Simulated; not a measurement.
Input for the program (plane-wave DFT, PAW):

```yaml
crystal:
  lattice:
    - [-2.166, 2.166, 3.32]
    - [2.166, -2.166, 3.32]
    - [2.166, 2.166, -3.32]
  atoms:
    - { symbol: B, position: [0.75, 0.25, 0.5] }
    - { symbol: P, position: [0.0, 0.0, 0.0] }
    - { symbol: O, position: [0.391, 0.269, 0.398] }
    - { symbol: O, position: [0.731, 0.129, 0.122] }
    - { symbol: O, position: [0.871, 0.993, 0.602] }
    - { symbol: O, position: [0.007, 0.609, 0.878] }
basis:
  ecutwfc: 420
kpoints:
  mp_grid: { grid: [8, 8, 8] }
hamiltonian:
  xc: pbe
scf:
  occupations: { method: gaussian, width: 0.02 }
output:
  forces: true
  stress: true
  eigenvalues: true
relax:
  adjacent_minimum: "off"
  f_tol: 0.01
  max_steps: 40
```

Launched with
```bash
dft run input.yaml --threads 1 --pin off --max-ram 2560MiB --backend cpu --events-out ev --progress --plain --runs-dir out
```

Theory: DFT PBE, scalar-relativistic, plane waves, PAW.

From the run's log, abridged (final results; tables in files aren't shown):

```
SCF converged after 3 iterations
Free energy (F): -3185.115455 eV
Harris-Foulkes:  -3185.115455 eV  (|F-HF|=7.77e-9)
Internal energy: -3185.115455 eV  (E = F + TS)
E sigma→0 (E₀):  -3185.115455 eV
Fermi energy:    6.749069 eV
--- Per-component energies (eV) ---
  E_band       = -136.635528
  E_kinetic    = 839.809233
  E_local      = -1944.486129  (includes V_loc(G=0)·N_el)
  E_nonlocal   = 233.878743
  E_hartree    = 684.645643
  E_xc         = -390.650539
  E_vxc        = -478.087685  (∫ρ·V_xc dr)
  E_paw        = -1283.463455  (= ΣΔE_a)
  E_vpaw       = -157.055842  (= ΣTr[D̂ρ^β])
  E_aug_tail   = 0.010099  (compensation charges beyond the density's cutoff)
  E_ewald      = -1324.859047
  E_smearing   =  0.000000  (= −TS)
--- Forces (eV/Å), atoms counted from 1 ---
  atom   1  B      0.00000000     0.00000000     0.00000000
  atom   2  P      0.00000000     0.00000000     0.00000000
  atom   3  O     -0.00466860     0.00269099    -0.00596362
  atom   4  O      0.00269099     0.00466860     0.00596362
  atom   5  O      0.00466860    -0.00269099    -0.00596362
  atom   6  O     -0.00269099    -0.00466860     0.00596362
--- Stress (GPa, compression-positive) ---
        3.332723       0.000043       0.000000
       -0.000043       3.332723       0.000000
        0.000000       0.000000       4.075517
  P = ⅓ Tr σ = 3.5803 GPa (35.803 kbar)
--- Band table (eV; the first three rows and the last of 78) ---
  k-point 0: bands = ["-18.0665", "-14.7613", "-14.7613", "-14.5053", "-7.6214", "-3.9379", "-3.9379", "-3.2120", "-0.3097", "0.8154", "1.2396", "1.8841", "1.8841", "2.0414", "2.7139", "2.7139", "10.4743", "11.4730", "13.8194", "13.8194", "15.2791", "17.0562"]
  k-point 1: bands = ["-17.9727", "-14.9244", "-14.7779", "-14.5349", "-7.4381", "-4.1091", "-3.8025", "-3.0593", "-0.4052", "0.9101", "1.2637", "1.6646", "1.8504", "1.9270", "2.7200", "2.7578", "10.8783", "11.6921", "13.6202", "13.7816", "15.1615", "16.6704"]
  k-point 2: bands = ["-17.7049", "-15.3403", "-14.8136", "-14.6181", "-6.9501", "-4.4738", "-3.4442", "-2.7858", "-0.6130", "0.8450", "1.1223", "1.2440", "1.7577", "2.1009", "2.7394", "2.8568", "11.7615", "12.1645", "13.1945", "13.8507", "15.0833", "16.2496"]
  k-point 77: bands = ["-17.0632", "-16.1375", "-14.8711", "-14.8711", "-5.2313", "-4.7869", "-2.9520", "-2.9520", "0.0288", "0.4336", "0.7405", "0.7405", "0.8688", "1.0111", "3.0143", "3.0143", "12.4473", "12.4473", "12.9890", "13.0079", "15.8830", "16.7724"]
--- Relaxed structure (6 steps of the walk, 6 accepted, 0 SCFs on fresh bases) ---
  F+E_penalty+E_count = -3185.11545454 eV   max|allowed force component| = 5.964e-3 eV/Å
  atoms:
    - { symbol: B, position: [0.74999999, 0.25000000, 0.49999999] }
    - { symbol: P, position: [0.0, 0.0, 0.0] }
    - { symbol: O, position: [0.38669255, 0.27378566, 0.40636706] }
    - { symbol: O, position: [0.72621433, 0.13258139, 0.11290688] }
    - { symbol: O, position: [0.86741860, 0.98032548, 0.59363293] }
    - { symbol: O, position: [0.01967451, 0.61330744, 0.88709311] }
```

The relaxation met its thresholds.

The run took 79 s on 1 thread of Arm Neoverse V1, with other jobs on the host, peak memory 0.4 GiB.